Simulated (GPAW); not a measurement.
**CdH2O2 in GPAW: convergence with plane-wave cutoff (eV)**

Input of the first run (plane-wave cutoff (eV) 300); the others differ in this setting and in those tied to it:

The input run.py:

```python
from ase.dft.bandgap import bandgap
from ase.io import read, write
from ase.units import GPa
from gpaw import GPAW, PW

atoms = read('POSCAR')

calc = GPAW(mode=PW(300),
            xc='PBE',
            kpts={'size': (5, 5, 4), 'gamma': True},
            occupations={'name': 'fermi-dirac', 'width': 0.05},
            nbands=26,
            convergence={'density': 1e-05, 'energy': 1e-05},
            maxiter=100,
            txt='gpaw.txt')
atoms.calc = calc
energy = atoms.get_potential_energy()
forces = atoms.get_forces()
stress = atoms.get_stress()
calc.write('gs.gpw')
write('result.traj', atoms)
print(f'Energy: {energy:.6f} eV')
print('Forces (eV/A):')
print(forces.round(4))
print('Stress (GPa):', (stress / GPa).round(3))
print('Fermi level:', round(calc.get_fermi_level(), 4), 'eV')
print(f'Gap: {bandgap(calc)[0]:.4f} eV, direct: {bandgap(calc, direct=True)[0]:.4f} eV')
```

The input POSCAR:

```
CdH2O2
1.0
    3.5155259648      0.0000000000      0.0000000000
   -1.7577629824      3.0445347932      0.0000000000
    0.0000000000      0.0000000000      4.6429792900
Cd O H
1 2 2
Direct
    0.0000000000      0.0000000000      0.0000000000
    0.3333333333      0.6666666667      0.2406280000
    0.6666666667      0.3333333333      0.7593720000
    0.3333333333      0.6666666667      0.4490392800
    0.6666666667      0.3333333333      0.5509607200
```

Potentials or basis: GPAW PAW data sets (gpaw-data 1.2.1), pw.

Command:

```bash
$ OMP_NUM_THREADS=1 python run.py
```

The cell comes from a database or a generator and needn't be the stable form of this composition.

Hardware: 1 thread of Arm Neoverse V1 (shared host).

Problem. The values tried are 300, 350, 400, 500, 600, 700, 800, 1000, 1200, loosest first. From which on does the gap on the mesh stay within 0.01 eV of the tightest run that finished?

Solution. From 600 on.

```
plane-wave cutoff (eV)  energy less the tightest run, at zero smearing (meV/atom)  pressure (GPa)  largest force (eV/Å)  gap on the mesh (eV)  SCF cycles  CPU time (s)  peak memory (GiB)
                   300                                                    3017.13         -115.67                 1.439                 1.094          10           7.2               0.13
                   350                                                    1558.19          -73.68                 1.162                 1.428          10           8.4               0.14
                   400                                                     782.08          -43.15                 0.943                 1.595          10            11               0.14
                   500                                                     173.53          -10.69                 0.458                 1.756          11            12               0.15
                   600                                                      35.35           -0.34                 0.377                 1.772          11            15               0.16
                   700                                                       5.63            2.69                 0.356                 1.779          11            24               0.17
                   800                                                       0.78            3.39                 0.359                 1.778          11            26               0.18
                  1000                                                       0.23            3.50                 0.360                 1.779          11            36               0.21
                  1200                                                       0.00            3.50                 0.360                 1.779          11            47               0.24
```

Against the tightest run, the energy stays within 1 meV/atom from 800 on; the pressure stays within 0.1 GPa from 1000 on; the largest force stays within 0.005 eV/Å from 700 on. The tightest run that finished is the yardstick and may itself not be fully converged.

Caveat, for the tightest run too: the k mesh is coarse; an odd mesh through Γ misses points on the zone boundary, where band edges often lie.
